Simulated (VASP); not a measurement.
SnS:

```
CELL_PARAMETERS angstrom
2.07400 -5.74000 0.00000
2.07400 5.74000 0.00000
0.00000 0.00000 4.17700
ATOMIC_POSITIONS crystal
Sn 0.12000 0.88000 0.75000
Sn 0.88000 0.12000 0.25000
S 0.34900 0.65100 0.75000
S 0.65100 0.34900 0.25000
```

Measurements of this composition are mostly on another form, of space group No. 62.

| Quantity | Value |
| --- | --- |
| Program | VASP 6.6.1 |
| Task | single point |
| Functional | PBE |
| Potentials or basis | VASP PAW PBE potentials, release 64 (Sn_d, S) |
| Cutoff | 520 eV |
| k mesh | 7 × 7 × 7 |
| Occupations | fermi-dirac, width 0.05 eV |
| Spin | no spin polarisation |

On this cell: pressure -1.4 GPa; largest force 0.428 eV/Å; band gap on the k mesh 0.84 eV, indirect (least direct gap 0.98 eV).

The same run follows on a disturbed copy (atoms moved at random, drawn with an rms of 0.05 Å):

```xyz
4
Lattice="2.0740 -5.7400 0.0000 2.0740 5.7400 0.0000 0.0000 0.0000 4.1770" Properties=species:S:1:pos:R:3 pbc="T T T"
Sn    2.1021    4.3450    3.1304
Sn    2.0411   -4.3854    1.0654
S     2.1021    1.7552    3.1298
S     2.0871   -1.7125    1.0504
```

Task: What does the disturbed cell give?

Result: The energy moves by +1.8 meV/atom; pressure -1.4 GPa; largest force 0.567 eV/Å; band gap on the k mesh 0.83 eV, indirect (least direct gap 0.97 eV).

Forces on the atoms (eV/Å):
```
Sn   0.014 -0.276  0.008
Sn  -0.036  0.566  0.007
S    0.010 -0.124 -0.001
S    0.012 -0.166 -0.014
```

Stress tensor (GPa, compression positive):
```
-1.89 -0.02 -0.02
-0.02 -0.37 -0.06
-0.02 -0.06 -1.92
```

Caveats: spin-orbit coupling is left out, which moves the levels of the heavy elements; an odd mesh through Γ misses points on the zone boundary, where band edges often lie; the cell was measured hot, at 905 K.

Time and hardware: of two timed runs behind this (PBE single point; inputs of 4 atoms), the shorter needed 5 min of wall time and the longer 11 min, on one MPI rank of Intel Xeon Platinum 8375C (Ice Lake). Launch command: `mpirun -np 1 vasp_std > vasp.out`. The hosts were shared with other jobs, which can slow a run.
